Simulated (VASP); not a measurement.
Set up this calculation in VASP 6.6.1, as the native input.

```
Task                   : relaxation of cell and atoms
Functional             : PBE
Dispersion             : ULG
Potentials or basis    : VASP PAW PBE potentials, release 64 (Pd, Li_sv, H)
Cutoff                 : 600 eV
Occupations            : gaussian, width 0.01 eV
Spin                   : no spin polarisation
Hubbard terms          : Pd d U = 7 eV
k-point spacing        : 0.2
Further INCAR settings : ALGO = Normal; EDIFF = 1e-06; AMIX = 0.2; BMIX = 0.0001; IBRION = 2; EDIFFG = -0.02; NSW = 60; ISIF = 3
```

The structure of LiHPd lies in POSCAR:

```
LiHPd
2.7795
    0.999988019428      0.000000000000      0.000000000000
    0.000000000000      0.999988019428      0.000000000000
    0.000000000000      0.000000000000      1.404682651556
Pd Li H
1 1 1
Direct
    0.0000000000      0.0000000000      0.0000000000
    0.5000000000      0.5000000000      0.5000000000
    0.5000000000      0.5000000000      0.0000000000
```

The cell comes from a database or a generator and needn't be the stable form of this composition.

One way to write it, as run:

INCAR

```
SYSTEM = LiHPd
ALGO = Normal
AMIX = 0.2
AMIX_MAG = 0.8
BMIX = 1E-4
BMIX_MAG = 1E-4
EDIFF = 1E-6
EDIFFG = -0.02
ENCUT = 600
GGA = PE
IBRION = 2
ISIF = 3
ISMEAR = 0
IVDW = 3
KSPACING = 0.2
LASPH = .True.
LCHARG = .False.
LDAU = .True.
LDAUJ = 0 0 0
LDAUL = 2 -1 -1
LDAUPRINT = 1
LDAUTYPE = 2
LDAUU = 7 0 0
LMAXMIX = 4
LREAL = .False.
LWAVE = .False.
NELM = 60
NSW = 60
PREC = Accurate
SIGMA = 0.01
```

Potentials or basis: VASP PAW PBE potentials, release 64 (Pd, Li_sv, H).

Launch:

```sh
$ cat potpaw_PBE.64/Pd/POTCAR potpaw_PBE.64/Li_sv/POTCAR potpaw_PBE.64/H/POTCAR > POTCAR
$ mpirun -np 1 vasp_std > vasp.out
```

It gave:

```yaml
Relaxed_volume: 9.39 Å³/atom
Relaxed_cell: a = 2.704 Å, b = 2.704 Å, c = 3.853 Å, α = 90.00°, β = 90.00°, γ = 90.00°
Space_group_after_relaxing_to_0.05_Å: P4/mmm (No. 123)
Energy_gained_by_relaxing: 13.3 meV/atom
Ionic_steps: 4
Pressure_after_relaxing: 0.0 GPa
Band_gap_on_the_k_mesh: none (metal or under the smearing width)
Dispersion_energy_per_atom: -0.019 eV
```

Caveat: the cutoff is under 1.25 times the usual one of these potentials, so pressure, stress and relaxed cells hold a basis-set (Pulay) error; atom-pairwise D2, TS and ULG terms overbind metals; U without spin polarisation on a metal has little footing; pairwise dispersion overbinds metals, which lowers pressure and volume; the U is typed as a test and isn't derived for this compound.

Wall time 110 s on 1 thread of Intel(R) Xeon(R) Platinum 8488C (Sapphire Rapids) (shared host), peak memory 0.21 GiB.
